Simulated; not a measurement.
## LiSO3F: reading a single point

```yaml
crystal:
  lattice:
    - [4.22877, 3.77321, 0.00000]
    - [4.22877, -3.77321, 0.00000]
    - [0.00000, 0.00000, -4.93191]
  atoms:
    - { symbol: Li, position: [0.19470, 0.80530, 0.00000] }
    - { symbol: Li, position: [0.80530, 0.19470, 0.00000] }
    - { symbol: S, position: [0.29130, 0.29130, 0.72850] }
    - { symbol: S, position: [0.70870, 0.70870, 0.27150] }
    - { symbol: O, position: [0.53230, 0.21290, 0.77920] }
    - { symbol: O, position: [0.78710, 0.46770, 0.22080] }
    - { symbol: O, position: [0.46770, 0.78710, 0.22080] }
    - { symbol: O, position: [0.21290, 0.53230, 0.77920] }
    - { symbol: F, position: [0.27440, 0.27440, 0.41730] }
    - { symbol: F, position: [0.72560, 0.72560, 0.58270] }
    - { symbol: O, position: [0.13100, 0.13100, 0.82780] }
    - { symbol: O, position: [0.86900, 0.86900, 0.17220] }
```

Method: r2SCAN, no spin polarisation; PAW, plane waves to 500 eV, 5×5×5 Γ-centred mesh, cold occupations (width 0.0142 eV), atoms fixed.

- Electronic structure: The gap is 6.98 eV, direct at the points sampled.
- Forces: The largest is on O5 (and as large on other atoms): 1.95 eV/Å, components (1.03, 1.59, -0.45). It makes 175° with the line to a nearest neighbour, S3 at 1.41 Å, pointing away from it.
- Charges: Bader charges in e: Li +0.92, S +4.23, O -1.46, F -0.76. In the mean S gives up most and O takes most.
- Stress: The pressure is 5.7 GPa (compression positive), so with the atoms held at these fractions the cell would first expand; the forces are large, so a full relaxation may end otherwise. The principal stresses 2.9, 6.5, 7.8 GPa differ, so its shape would change too.
- Formation energy: -1.91 eV an atom against the elements' usual phases (free molecules for gases, crystals otherwise, with no correction for O₂ or N₂), so it is bound against them; other compounds may still compete. Relaxing would lower it.
- Band edges: Within 0.7 eV of the edges, the states project mainly on O p (99 %) below the gap and on Li s (56 %) and O s (17 %) above it.

Origin: a database entry at a rescaled volume. Caveats: atoms or cell far from equilibrium.

Time and hardware: the run behind this (12 atoms in its input) took 1.8 min on one thread (processor not recorded). The program was a development build.
